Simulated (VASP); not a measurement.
Wanted: the native input for a VASP 6.6.1 run.

```
Task                   : relaxation of cell and atoms
Functional             : r2SCAN
Potentials or basis    : VASP PAW PBE potentials, release 64 (As, Ga_d)
Cutoff                 : 600 eV
k mesh                 : 8 × 8 × 4
Occupations            : fermi-dirac, width 0.05 eV
Spin                   : no spin polarisation
Further INCAR settings : ALGO = Normal; EDIFF = 1e-06; IBRION = 2; EDIFFG = -0.02; NSW = 60; ISIF = 3
```

The structure of GaAs lies in POSCAR:

```
GaAs
1.0
    3.9935904432      0.0000000000      0.0000000000
   -1.9967952216      3.4585507761      0.0000000000
    0.0000000000      0.0000000000      6.5861091900
As Ga
2 2
Direct
    0.6666666667      0.3333333333      0.8740159000
    0.3333333333      0.6666666667      0.3740159000
    0.6666666667      0.3333333333      0.4999841000
    0.3333333333      0.6666666667      0.9999841000
```

Measurements of this composition are mostly on another form, of space group No. 216.

These files were run (other wordings do the same):

INCAR

```
PREC     = Accurate       # precision mode
ENCUT    = 600            # plane-wave cutoff, eV
EDIFF    = 1E-6           # SCF threshold, eV
ISMEAR   = -1             # smearing method
SIGMA    = 0.05           # smearing width, eV
LREAL    = F              # projectors in reciprocal space
LASPH    = T              # aspherical terms in the spheres
NELM     = 60             # most SCF steps
ALGO     = Normal         # electronic algorithm
ISIF     = 3              # what is computed and relaxed
LWAVE    = F              # write WAVECAR
LCHARG   = F              # write CHGCAR
METAGGA  = R2SCAN         # meta-GGA
LMIXTAU  = T            
IBRION   = 2              # ionic algorithm
NSW      = 60             # ionic steps
EDIFFG   = -0.02          # ionic threshold
```

KPOINTS

```
Automatic mesh
0
Gamma
  8 8 4
```

Potentials or basis: VASP PAW PBE potentials, release 64 (As, Ga_d).

Run with:

```console
$ cat potpaw_PBE.64/As/POTCAR potpaw_PBE.64/Ga_d/POTCAR > POTCAR
$ mpirun -np 1 vasp_std > vasp.out
```

Results of the run:

* Pressure after relaxing: 0.1 GPa
* Largest force after relaxing: 0.016 eV/Å
* Band gap on the k mesh: 0.95 eV, direct

Caveat: the relaxation stopped at its first step, so nothing moved; the PAW data sets were made with another functional, which shifts forces and pressure a little.

Wall time 12 min on 1 thread of AMD EPYC 7R43 64-Core Processor (Zen 3), with other jobs on the host, peak memory 0.24 GiB.
